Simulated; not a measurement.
# NbRu (P4/mmm): notebook

One crystal, NbRu, is run at these levels: r2SCAN+D4; tasks: density of states.

Program: an electronic-structure code. These are calculated values, not measurements. Logs are shortened: lines on timing, memory, paths and dates and some standing lists are left out, and cuts for length are marked.

## (1) The structure

It takes space group P4/mmm (No. 123, tetragonal). Conventional cell: a = 3.000 Å, b = 3.000 Å, c = 3.380 Å, α = 90.00°, β = 90.00°, γ = 90.00°. Ru (site symmetry 4/mmm) is surrounded by 8 Nb at 2.71 Å and 4 Ru at 3.00 Å. Around Nb (site symmetry 4/mmm) lie 8 Ru at 2.71 Å and 4 Nb at 3.00 Å.

## (2) Density of states, r2SCAN+D4

The input, run.py:

```python
import json

import ase.io
import numpy as np

import dft as az

atoms = ase.io.read("POSCAR", format="vasp")

calculation = (
    az.Crystal.from_ase(atoms)
    .calculation()
    .kpoints(9, 9, 8)
    .functional("r2scan", dispersion="d4")
    .pseudopotentials(kind="paw")
    .scf(extra_bands=6)
    .occupations(method="fermi_dirac", width=0.05)
    .density()
    .potential()
    .output_files(volumetric_format="npy")
    .electron_localization_function()
    .density_of_states(energy_step=0.05, projected=False, nscf_kmesh=(14, 14, 12))
    .forces()
    .stress()
    .band_table(publish=True)
)
outcome = calculation.run(threads=2, events_out="events.jsonl")

report = outcome.report
for line in open("events.jsonl"):
    event = json.loads(line)
    if event["event"] == "scf_iter":
        d = event["data"]
        print(f"SCF {d['iter']:3d}  HF = {d['harris_foulkes_ev']:.6f} eV  dr2 = {d['dr2_ev']:.2e} eV")
    elif event["event"] in ("relax_step", "md_step"):
        d = event["data"]
        print(f"{event['event']} {d['step']:3d}  E = {d['lagrangian_ev']:.6f} eV")
np.set_printoptions(precision=5, suppress=True, linewidth=110)
print("converged:", report["converged"], "after", report["n_iterations"], "iterations")
print(f"free energy {report['free_energy_ev']:.6f} eV, Fermi level {report['fermi_energy_ev']:.4f} eV")
for key in ("band_edges_ev", "magnetization_mub", "site_moments_mub", "site_moments_nc_mub", "forces_ev_ang",
                "stress_gpa", "kpoints_frac", "eigenvalues_ev"):
    if report.get(key) is not None:
        print(key, np.array(report[key]), sep="\n")
```

The input, POSCAR:

```
NbRu
1.0
    3.0000000000      0.0000000000      0.0000000000
    0.0000000000      3.0000000000      0.0000000000
    0.0000000000      0.0000000000      3.3800000000
Ru Nb
1 1
Direct
    0.5000000000      0.5000000000      0.5000000000
    0.0000000000      0.0000000000      0.0000000000
```

Potentials or basis: built-in PAW.

The run is started by

```console
$ python run.py
```

The log of the run:

```text
DeckWarning: basis.ecutwfc = 500 eV, auto-derived from the records' recommended cutoffs: set by Ru (their level for a meta-GGA)
PlacementWarning: RAYON_NUM_THREADS=2 ignored (pool sized by the plan → 2); use plan(threads=…)
SCF   1  HF = -10455.058789 eV  dr2 = 1.62e-01 eV
SCF   2  HF = -10455.045466 eV  dr2 = 2.87e-02 eV
SCF   3  HF = -10455.043818 eV  dr2 = 4.68e-03 eV
SCF   4  HF = -10455.043789 eV  dr2 = 2.31e-04 eV
SCF   5  HF = -10455.043948 eV  dr2 = 2.17e-05 eV
SCF   6  HF = -10455.043959 eV  dr2 = 9.26e-07 eV
SCF   7  HF = -10455.043960 eV  dr2 = 2.81e-08 eV
converged: True after 7 iterations
free energy -10455.043960 eV, Fermi level 21.6993 eV
magnetization_mub
0.0
forces_ev_ang
[[ 0. -0.  0.]
 [ 0.  0.  0.]]
stress_gpa
[[9.69504 0.      0.     ]
 [0.      9.69504 0.     ]
 [0.      0.      6.15957]]
kpoints_frac
[[ 0.       0.       0.     ]
 [ 0.       0.       0.125  ]
 [ 0.       0.       0.25   ]
 [ 0.       0.       0.375  ]
 [ 0.       0.      -0.5    ]
 [ 0.       0.11111  0.     ]
 [ 0.       0.11111  0.125  ]
[... 65 lines left out ...]
 [ 0.44444  0.44444  0.25   ]
 [ 0.44444  0.44444  0.375  ]
 [ 0.44444  0.44444 -0.5    ]]
eigenvalues_ev
[[-53.38723 -35.50184 -22.65442 ...  25.84013  28.92618  32.23651]
 [-53.38661 -35.50114 -22.65835 ...  25.53045  28.13813  33.24077]
 [-53.38514 -35.49947 -22.66782 ...  25.10832  26.54082  35.49918]
 ...
 [-53.35253 -35.36718 -22.71354 ...  28.90429  29.73901  32.12191]
 [-53.35137 -35.36143 -22.70739 ...  30.6065   30.89464  31.64807]
 [-53.35089 -35.35905 -22.70491 ...  30.42523  31.68384  32.25817]]
```

Wall time 8.2 s (2 threads of Arm Neoverse V1, shared host); peak memory 0.54 GiB.

Results:

```
Free energy                          : -10455.0440 eV
Pressure                             : 8.5 GPa
Band gap on the k mesh               : none (metal or under the smearing width)
Density of states at the Fermi level : 2.21 states/eV per cell
```

Levels at points of the mesh, in eV from the Fermi level:
```tsv
k point	band 10	band 11	band 12	band 13	band 14	band 15	band 16	band 17	band 18	band 19
(0.00, 0.00, 0.00)	-6.23	-5.95	-2.55	-2.55	-1.48	0.30	1.86	4.00	4.14	4.14
(0.00, 0.00, -0.50)	-4.60	-4.12	-2.80	-1.84	-1.84	-0.80	0.18	0.65	0.65	2.75
```

States per cell in windows of 1 eV (zero at the Fermi level; states under -8 eV left out):
| from (eV) | total |
| --- | --- |
| -8.0 | 0.06 |
| -7.0 | 0.20 |
| -6.0 | 1.72 |
| -5.0 | 2.82 |
| -4.0 | 2.69 |
| -3.0 | 2.77 |
| -2.0 | 1.48 |
| -1.0 | 1.14 |
| 0.0 | 2.33 |
| 1.0 | 2.49 |
| 2.0 | 1.49 |
| 3.0 | 1.82 |
| 4.0 | 0.70 |
| 5.0 | 0.49 |
| 6.0 | 0.62 |
| 7.0 | 0.51 |

Caveat: the PAW data sets were made with another functional, which shifts forces and pressure a little; pairwise dispersion overbinds metals, which lowers pressure and volume.

## (3) Density of states, r2SCAN+D4

The input, input.yaml:

```yaml
crystal:
  lattice:
    - [3.0, 0.0, 0.0]
    - [0.0, 3.0, 0.0]
    - [0.0, 0.0, 3.38]
  atoms:
    - { symbol: Ru, position: [0.5, 0.5, 0.5] }
    - { symbol: Nb, position: [0.0, 0.0, 0.0] }
hamiltonian:
  xc: r2scan
  pseudopotentials: { kind: paw }
  dispersion: d4
kpoints:
  mp_grid: { grid: [9, 9, 8] }
scf:
  occupations: { method: fermi_dirac, width: 0.05 }
  n_extra_bands: 6
output:
  forces: true
  stress: true
  eigenvalues: true
  dos: { projected: false, de: 0.05, nscf_kmesh: { grid: [14, 14, 12] } }
```

Potentials or basis: built-in PAW.

The run is started by

```console
$ dft run input.yaml --threads 2 --pin off --max-ram 5120MiB --backend cpu --events-out ev --progress --plain --runs-dir out
```

The log of the run:

```text
Warning: RAYON_NUM_THREADS=2 ignored (pool sized by the plan → 2); use --threads N
scf.n_extra_bands = 6 over 15 filled bands (N_el = 29.0): the run solves 21 bands
Engine: dft, aarch64-unknown-linux-gnu
Pseudopotentials: kind: paw
Pseudopotential: Ru, paw, valence charge 16, recommended cutoff 500 eV (meta_gga), Ru.paw
Pseudopotential: Nb, paw, valence charge 13, recommended cutoff 500 eV (meta_gga), Nb.paw
Functional definition: r2SCAN
  parameter k0 = 0.174
  parameter k1 = 0.065
  parameter a1 = 4.9479
  exchange = r2scan_x(k0 = k0, k1 = k1, a1 = a1)
  correlation = r2scan_c
Crystal: 2 atoms, lattice volume = 30.420 Å³
Basis set: ecut = 500 eV, 805 PW (Γ), exchange–correlation on 96×96×100 points (64 copies of the dense FFT grid, shifted against one another)
Bands: 21, of which v1, the nominal top of the filled ones, is band 15 counted from 1 (14 counted from 0)
Symmetry: 16 space group operations
Space group: P4/mmm (ITA 123), of the structure as read, at distance tolerance 3.1e-5 Å
k-points: 75 of 648
Non-local potential: Ru, projectors of the file, l = 0: 3, l = 1: 2, l = 2: 2, l = 3: 1
Non-local potential: Nb, projectors of the file, l = 0: 3, l = 1: 2, l = 2: 2, l = 3: 1
PAW form: soft (Blöchl's): semilocal exchange-correlation on the pseudo side does not see the compensation charge
PAW frozen core: Ru, regenerated for the run's functional (the file was generated under x = pbe(κ = 0.804, μ = 0.2195149727645171), c = pbe(β = 0.06672455060314922))
PAW frozen core: Nb, regenerated for the run's functional (the file was generated under x = pbe(κ = 0.804, μ = 0.2195149727645171), c = pbe(β = 0.06672455060314922))
PAW one-centre angular grid: Ru, 590 points (default); XC on 160 Gauss nodes
PAW one-centre angular grid: Nb, 590 points (default); XC on 160 Gauss nodes
Initial density: superposition of atomic densities (neutral atoms: chi_scale 0, normalization atom), corrected by the library's trained network
Initial wavefunctions: pseudopotential atomic-orbital guess
Functional: x = r2scan, c = r2scan; τ floored in thin density (d = 2e-4 eV/Å³)
SCF iter   1: F=—  HF=-10455.058789 eV  |F-HF|=—  |Δ(HF+E_count)|=         —  Δρ=1.70e-2  dr2=1.62e-1  dr2_τ=3.25e-2  ethr=1.77e-3  ⟨swp⟩=5.2  Hψ=7342  notcnv=0  defer=3
preconditioner: auto → none  [metal: Δε(μ)=0.015 eV  Ē_g=7.890 eV  σ=0.050 eV  W_gap=0.07  n_scr=6 (ndim 8)  ℏωp=24.3 eV  f_vac=0.000  D(μ)=3.22/eV (n_scr^D=40)  sad-step TF]
SCF iter   2: F=—  HF=-10455.045466 eV  |F-HF|=—  |Δ(HF+E_count)|=   1.33e-2  Δρ=1.06e-2  dr2=2.87e-2  dr2_τ=1.34e-2  ethr=5.60e-4  ⟨swp⟩=2.0  Hψ=2536  notcnv=0  defer=60
SCF iter   3: F=—  HF=-10455.043818 eV  |F-HF|=—  |Δ(HF+E_count)|=   1.65e-3  Δρ=3.95e-3  dr2=4.68e-3  dr2_τ=4.83e-4  ethr=9.89e-5  ⟨swp⟩=2.1  Hψ=2389  notcnv=0  defer=60
SCF iter   4: F=—  HF=-10455.043789 eV  |F-HF|=—  |Δ(HF+E_count)|=   2.86e-5  Δρ=1.64e-3  dr2=2.31e-4  dr2_τ=4.23e-5  ethr=1.61e-5  ⟨swp⟩=1.1  Hψ=1519  notcnv=0  defer=60
SCF iter   5: F=—  HF=-10455.043948 eV  |F-HF|=—  |Δ(HF+E_count)|=   1.59e-4  Δρ=4.21e-4  dr2=2.17e-5  dr2_τ=1.96e-6  ethr=7.96e-7  ⟨swp⟩=2.7  Hψ=2567  notcnv=0  defer=60
SCF iter   6: F=—  HF=-10455.043959 eV  |F-HF|=—  |Δ(HF+E_count)|=   1.12e-5  Δρ=8.07e-5  dr2=9.26e-7  dr2_τ=5.90e-8  ethr=7.50e-8  ⟨swp⟩=2.8  Hψ=2321  notcnv=0  defer=60
SCF iter   7: F=-10455.043960 eV  HF=-10455.043960 eV  |F-HF|=1.75e-8  |Δ(HF+E_count)|=   5.02e-7  Δρ=9.54e-6  dr2=2.81e-8  dr2_τ=3.20e-9  ethr=3.45e-10  ⟨swp⟩=8.0  Hψ=7084  notcnv=0
SCF 1 converged in 7 iterations: F = -10455.043960 eV  dr2 = 2.81e-8
NSCF: frozen V_eff on 252 k-points
SCF converged after 7 iterations
Free energy (F): -10455.043960 eV
Harris-Foulkes:  -10455.043960 eV  (|F-HF|=1.75e-8)
Internal energy: -10455.021371 eV  (E = F + TS)
E sigma→0 (E₀):  -10455.032665 eV
Entropy (-TS):   -0.022589 eV (-11.294 meV/atom)
Fermi energy:    21.699268 eV
--- Per-component energies (eV) ---
  E_band       = -139.913847
  E_kinetic    = 912.127533
  E_local      = -2002.073691  (includes V_loc(G=0)·N_el)
  E_nonlocal   = 461.636865
  E_hartree    = 648.836445
  E_xc         = -355.517909
  E_vxc        = -505.995617  (∫ρ·V_xc dr)
  E_paw        = -6569.341518  (= ΣΔE_a)
  E_vpaw       = -337.100756  (= ΣTr[D̂ρ^β])
  E_aug_tail   = 0.000092  (compensation charges beyond the density's cutoff)
  E_vtau       = 33.815723  (kinetic-family band-sum trace: ∫τ·v_τ [+ j·A + Jᵃ·Aᵃ] dr)
  E_ewald      = -3549.901119
  E_disp       = -0.284682  (pairwise vdW)
  E_core_change = -0.503386  (= ΣΔE_core)
  E_smearing   = -0.022589  (= −TS)
  E_closure    = 0.000000  (closes the sum)
  Σ components = -10455.043960   (vs F -10455.043960, Δ=0.00e0)
--- Forces (eV/Å), atoms counted from 1 ---
  atom   1  Ru     0.00000000    -0.00000000     0.00000000
  atom   2  Nb     0.00000000     0.00000000     0.00000000
  max |Σ_I F_I| component: 6.31e-30 eV/Å
--- Stress (GPa, compression-positive) ---
        9.695033       0.000000       0.000000
        0.000000       9.695033       0.000000
        0.000000       0.000000       6.159578
  P = ⅓ Tr σ = 8.5165 GPa (85.165 kbar)
--- Band table (eV; the first three rows and the last of 75) ---
  k-point 0: bands = ["-53.3872", "-35.5018", "-22.6544", "-22.5312", "-22.5312", "-10.7301", "-10.5277", "-10.5277", "13.7760", "15.4680", "15.7456", "19.1513", "19.1513", "20.2167", "21.9980", "23.5556", "25.6998", "25.8401", "25.8401", "28.9262", "32.2365"]
  k-point 1: bands = ["-53.3866", "-35.5011", "-22.6583", "-22.5296", "-22.5296", "-10.7715", "-10.5298", "-10.5298", "14.0878", "15.6979", "15.9000", "19.2127", "19.2127", "20.2991", "21.6298", "23.4991", "25.1751", "25.1751", "25.5305", "28.1381", "33.2408"]
  k-point 2: bands = ["-53.3851", "-35.4995", "-22.6678", "-22.5257", "-22.5257", "-10.8705", "-10.5348", "-10.5348", "14.9496", "16.2929", "16.3505", "19.4006", "19.4006", "20.5184", "20.7070", "23.2094", "23.9110", "23.9110", "25.1083", "26.5408", "35.4992"]
  k-point 74: bands = ["-53.3509", "-35.3590", "-22.7049", "-22.7035", "-22.6619", "-11.1096", "-11.1058", "-10.8583", "17.6835", "17.9047", "18.2484", "18.6238", "18.8966", "18.9554", "21.3924", "22.4188", "25.0618", "26.0177", "30.4252", "31.6838", "32.2582"]
```

It took 7.1 s on 2 threads of Arm Neoverse V1, shared host; peak memory 0.41 GiB.

Results:

```
Free energy                          : -10455.0440 eV
Pressure                             : 8.5 GPa
Band gap on the k mesh               : none (metal or under the smearing width)
Density of states at the Fermi level : 2.21 states/eV per cell
```

Levels at points of the mesh, in eV from the Fermi level:
```tsv
k point	band 12	band 13	band 14	band 15	band 16	band 17
(0.00, 0.00, 0.00)	-2.55	-2.55	-1.48	0.30	1.86	4.00
(0.00, 0.00, -0.50)	-2.80	-1.84	-1.84	-0.80	0.18	0.65
```

States per cell in windows of 1 eV (zero at the Fermi level; states under -8 eV left out):
| from (eV) | total |
| --- | --- |
| -8.0 | 0.06 |
| -7.0 | 0.20 |
| -6.0 | 1.72 |
| -5.0 | 2.82 |
| -4.0 | 2.69 |
| -3.0 | 2.77 |
| -2.0 | 1.48 |
| -1.0 | 1.14 |
| 0.0 | 2.33 |
| 1.0 | 2.49 |
| 2.0 | 1.49 |
| 3.0 | 1.82 |
| 4.0 | 0.70 |
| 5.0 | 0.49 |
| 6.0 | 0.62 |
| 7.0 | 0.51 |

Caveat: pairwise dispersion overbinds metals, which lowers pressure and volume; the PAW data sets come from PBE, with cores solved anew for the run's functional, which leaves a small shift of forces and pressure.
